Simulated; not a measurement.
## BP, space group P6_3mc: a calculation of the elastic constants

Run with the Python package of the program (0.2.0).

Script `elastic.py`:
```python
"""Stiffness tensor and moduli of BP."""

from dataclasses import replace
import logging
import sys

import dft as az
import numpy as np

logging.basicConfig(stream=sys.stdout, format="%(levelname)s:%(name)s:%(message)s")
log = logging.getLogger("dft_job")
log.setLevel(logging.INFO)

structure = (
    az.Lattice.of([3.188316, 0.0, 0.0], [-1.594158, 2.761162, 0.0], [0.0, 0.0, 5.290074])
    .atom("B", [2 / 3, 1 / 3, 0.500407])
    .atom("B", [1 / 3, 2 / 3, 0.000407])
    .atom("P", [2 / 3, 1 / 3, 0.874593])
    .atom("P", [1 / 3, 2 / 3, 0.374593])
)

model = structure.calculation()
model = model.basis(34 * az.Ry)
model = model.functional("LDA")
model = model.occupations("fixed").kpoints(12, 12, 4)
# first bring the cell to zero stress
rest = model.relax(cell=True).run(threads=1).lattice
relaxed = az.Crystal(lattice=az.Lattice.of(rest.cell_ang))
for site in rest.sites:
    relaxed = relaxed.atom(site.symbol, site.position_frac)
model = replace(model, crystal=relaxed)
log.info("relaxed volume {:.3f} A^3".format(abs(np.linalg.det(rest.cell_ang))))
outcome = model.elastic("relaxed_ion").run(threads=1)
elastic = outcome.elastic

C = np.asarray(elastic.c_gpa)
for i in range(6):
    for j in range(i, 6):
        if abs(C[i, j]) > 0.05:
            log.info(f"C{i + 1}{j + 1} = {C[i, j]:.1f} GPa")
print("smallest eigenvalue of C:", round(elastic.stability.min_eigenvalue_gpa, 1), "GPa; tensor positive definite:", elastic.stability.min_eigenvalue_gpa > 0)
# averaged moduli need a positive definite tensor
if elastic.stability.min_eigenvalue_gpa > 0:
    m = elastic.moduli
    log.info(f"K = {m.k_hill_gpa:.1f}, G = {m.g_hill_gpa:.1f}, E = {m.youngs_gpa:.1f} GPa, Poisson ratio {m.poisson:.3f}, K/G = {m.k_hill_gpa / m.g_hill_gpa:.2f}")
```

```console
$ python elastic.py
INFO:dft_job:relaxed volume 45.274 A^3
INFO:dft_job:C11 = 427.7 GPa
INFO:dft_job:C12 = 66.2 GPa
INFO:dft_job:C13 = 29.2 GPa
INFO:dft_job:C22 = 427.7 GPa
INFO:dft_job:C23 = 29.2 GPa
INFO:dft_job:C33 = 482.0 GPa
INFO:dft_job:C44 = 138.0 GPa
INFO:dft_job:C55 = 138.0 GPa
INFO:dft_job:C66 = 180.8 GPa
smallest eigenvalue of C: 138.0 GPa; tensor positive definite: True
INFO:dft_job:K = 176.3, G = 169.4, E = 384.8 GPa, Poisson ratio 0.136, K/G = 1.04
```

Reading the output:
- With fixed filling the reported Fermi level is the top filled level among the k-points of the SCF.
- A positive definite tensor excludes instabilities under uniform strain alone; phonons elsewhere in the zone can still be imaginary.
- The structure comes from a database of computed cells and needn't be a stable or known phase.
- The constants belong to the cell that was strained; where it wasn't relaxed first it may be under stress.
- The whole script took 5.2 min on 1 thread of Arm Neoverse V1, on a shared host, peak memory 0.5 GiB.

(A comment or docstring line of the script was reworded after the run, the code is as it ran.)
